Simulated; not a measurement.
Space group Pm-3m (No. 221). a = 3.033 Å, b = 3.033 Å, c = 3.033 Å, α = 90.00°, β = 90.00°, γ = 90.00°
```tsv
atom	site	symmetry	x	y	z
Mn	1a	m-3m	0.0000	0.0000	0.0000
Rh	1b	m-3m	0.5000	0.5000	0.5000
```

Equation of state of this MnRh structure (not necessarily the ground state), with shape and atoms relaxed at each volume where symmetry leaves them free. It has no gap at any of these volumes. Computed with an electronic-structure code, DFT PBE, scalar-relativistic, plane waves, PAW.

Plane waves to 420 eV, a k mesh through Γ of 14×14×14 on the computed 2-atom cell and Gaussian smearing (0.10 eV); collinear spin.

```csv
V (Å³/atom),E − E(largest V) (meV/atom),P (GPa)
12.272,79.71,31.63
12.690,10.73,21.48
13.108,-33.91,13.06
13.527,-58.60,6.02
13.945,-66.25,-0.01
14.364,-59.36,-5.08
14.782,-40.40,-9.25
15.340,0.00,-13.70
```

**Question.** Fit a third-order Birch–Murnaghan equation to E(V).

**Answer.** V0 = 13.94 Å³/atom, B0 = 182 GPa, B0' = 4.8.

Only parallel moments were tried here.

Wall time of the runs with 2 atoms in the input, where recorded: PBE single point (7 runs), 9.5 to 12 s each; PBE cell relaxation, 43 s. They ran on one thread (processor not recorded). The times give a sense of scale, and aren't a controlled comparison. The program was a development build.
